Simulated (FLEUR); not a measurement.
**HgS: equation of state with LDA**

Crystal: HgS.

```xyz
2
Lattice="0.0000 2.7908 2.7908 2.7908 0.0000 2.7908 2.7908 2.7908 0.0000" Properties=species:S:1:pos:R:3 pbc="T T T"
Hg    0.0000    0.0000    0.0000
S     2.7908    2.7908    2.7908
```

Measurements of this composition are mostly on another form, of space group No. 152.

```
Program             : FLEUR MaX-R8.1 (later development tree)
Task                : equation of state
Functional          : LDA
Potentials or basis : all-electron
Basis               : FLAPW
Kmax                : 4.41 1/bohr
k mesh              : 8 × 8 × 8
Occupations         : fermi-dirac, width 0.05 eV
Spin                : no spin polarisation
```

| Quantity | Value |
| --- | --- |
| Equilibrium volume | 19.66 Å³/atom (rough: see the caveat) |
| Bulk modulus | 92 GPa (rough) |

Energy against volume, from the lowest point:
```csv
volume (Å³/atom),energy (meV/atom)
20.431,0.00
20.866,10.86
21.736,43.45
22.605,87.58
23.040,113.03
```

Caveat: the minimum lies near or beyond the end of the volumes run. Spin-orbit coupling is left out, which matters for the levels of Hg.
